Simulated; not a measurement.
# SrTe: a vibration from a frozen displacement

Computed with DFT r2SCAN, scalar-relativistic, plane waves, PAW. Cutoff 500 eV, Γ-centred 8×8×8 k-points, Gaussian smearing of 0.05 eV. Spin–orbit coupling is left out, which matters for the heavy elements here. No spin polarisation. Energies are free energies at this smearing, counted from the undisturbed cell; pressure is positive in compression.

Reference structure (as given, not relaxed at this level; it stands at -0.3 GPa; this CsCl-type form isn't the usual structure):

```
Sr Te
1.0
     4.08792    0.00000    0.00000
     0.00000    4.08792    0.00000
     0.00000    0.00000    4.08792
Sr Te
1 1
Direct
  0.00000 0.00000 0.00000
  0.50000 0.50000 0.50000
```

Every Te atom is moved by x along the Cartesian unit vector (0.000, 0.000, 1.000); the cell and all other atoms stay fixed. The cell's volume is 68.31 Å³; the moved atoms weigh 127.600 u together and the others 87.620 u.

| x (Å) | ΔE (meV/cell) | total force on the moved atoms along the move (eV/Å) | pressure (GPa) |
| --- | --- | --- | --- |
| -0.2000 | 20.47 | 0.2097 | 0.0643 |
| -0.1000 | 5.02 | 0.1011 | -0.1999 |
| 0.0000 | 0.00 | 0.0000 | -0.2882 |
| 0.0500 | 1.25 | -0.0500 | -0.2660 |
| 0.1500 | 11.39 | -0.1540 | -0.0898 |

Q: What frequency belongs to this motion?

A: The force constant is k = −dF/dx = 1.004 eV/Å², from the parabola through x = -0.1000, 0 and 0.0500. In every cell the moved atoms swing against the rest, so the mass is μ = m₁m₂/(m₁ + m₂) = 51.948 u, and ν̃ = 521.5 cm⁻¹ × √(|k|/μ) = 72 cm⁻¹. To first order in x, and within 1 %, the force on every atom lies along the move and, within each of the two groups, in proportion to the atom's mass, so this is itself a mode at the zone centre of this cell, taken without macroscopic field (the transverse frequency in a polar insulator).

Q: How far does the harmonic law reach?

A: At x = -0.200 Å, kx²/2 = 20.07 meV against the computed 20.47 meV (+2.0 %): the well is still close to harmonic there.

Cost: 5 of the runs behind this (r2SCAN single point; inputs of 2 atoms) took 7 to 23 s of wall time each (median 23 s), on one thread (processor not recorded). Launch command: `dft run input.yaml --threads 1 --pin off --max-ram 1228MiB --backend cpu --events-out ev --progress --plain --runs-dir out`. The program was a development build.
